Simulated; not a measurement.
# CaSe: a single-point run

The task is a single-point run on CaSe. The structure is shown as the input types it.

The COD entry's cell or inner coordinates are ideal or old and differ from later refinements, so a difference from it is no clean test against experiment.

Method: density functional or hybrid calculation with the settings of its input, plane waves (as first typed).

4 further runs of the same task are left out: 1 for a known fault of the program, 3 that didn't finish.

**1. The starting structure**

It takes space group Fm-3m (No. 225, cubic). The conventional cell has a = 5.935 Å, b = 5.935 Å, c = 5.935 Å, α = 90.00°, β = 90.00°, γ = 90.00°. Ca (site symmetry m-3m) is surrounded by 6 Se at 2.97 Å. Around Se (site symmetry m-3m) lie 6 Ca at 2.97 Å.

As a file:

```
Ca Se
1.0
     0.00000    2.96753    2.96753
     2.96753    0.00000    2.96753
     2.96753    2.96753    0.00000
Ca Se
1 1
Direct
  0.00000 0.00000 0.00000
  0.50000 0.50000 0.50000
```

**2. The run**

input.yaml reads:

```yaml
crystal:
  lattice:
    - [0.0, 2.9675306059, 2.9675306059]
    - [2.9675306059, 0.0, 2.9675306059]
    - [2.9675306059, 2.9675306059, 0.0]
  atoms:
    - { symbol: Ca, position: [0.0, 0.0, 0.0] }
    - { symbol: Se, position: [0.5, 0.5, 0.5] }
kpoints:
  mp_grid: { grid: [4, 4, 4] }
hamiltonian:
  xc: hse06
scf:
  occupations: { method: fixed }
  n_extra_bands: 4
  max_iter: 89
output:
  forces: true
  stress: true
  eigenvalues: true
basis:
  ecutwfc: 160
```

Run with:

```console
> dft run input.yaml --threads 4 --pin off --max-ram 3686MiB --backend cpu --events-out ev --progress --plain --runs-dir out
```

What happens when this is run?

The program finished normally, with warnings (cutoff below recommended, stress exchange threshold loose, stress scf threshold loose). Its log warns: «basis.ecutwfc = 160 eV is below the records' recommended 420 eV ...»

In the input, basis.ecutwfc is 160. With so few plane waves the basis is incomplete by a wide margin. The potentials' recommended cutoff is 420 eV.

To check: delete basis.ecutwfc (the default then holds).

Run times: of two timed runs behind this (inputs of 2 atoms), the shorter took 16 s of wall time and the longer 43 s, on 4 threads (processor not recorded). Of these: HSE06 single point, 43 s. The program was a development build.
